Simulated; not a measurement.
**SiS2: strain energy, fitted**

SiS2, I-42d, a = 5.554 Å, c = 8.697 Å. The structure is a COD entry; whether it is the stable form wasn't checked. The program: r2SCAN, PAW, 500 eV, Γ-centred 4×4×4 mesh on 12 atoms, Gaussian smearing 0.02 eV; no spin polarisation. Series: shear of c along a, cell held, atoms relaxed; x is the strain in per cent (engineering shear). y is the free energy over the unstrained cell, V0 = 22.355 Å³/atom. Symmetry makes y even in x.

| x (%) | y (meV/atom) |
| --- | --- |
| 0.0 | 0.00 |
| 1.5 | 0.57 |
| 3.0 | 2.28 |
| 4.5 | 5.13 |
| 6.0 | ? |
| 9.0 | 20.64 |

Problem. Fit y = c2 x² + c4 x⁴ to the other rows, turn c2 into a modulus, and predict the missing energy.

Solution. Least squares on the rows shown. y = 0.25291 x² + 2.3474×10⁻⁵ x⁴. In eV per unit strain² c2 is 2.529; this is the shear stiffness (E = ½ C V0 γ²): 2 × 2.529 × 160.2 / (22.355) = 36 GPa. At x = 6.0 the fit asked for gives 9.14 meV/atom. The run gave 9.14 meV/atom, the same to the digits shown.

1 further run of this set didn't finish or converge.

Cost: 6 runs of about 18 core-minutes in all, on Intel Xeon Processor @ 2.70GHz (shared hosts).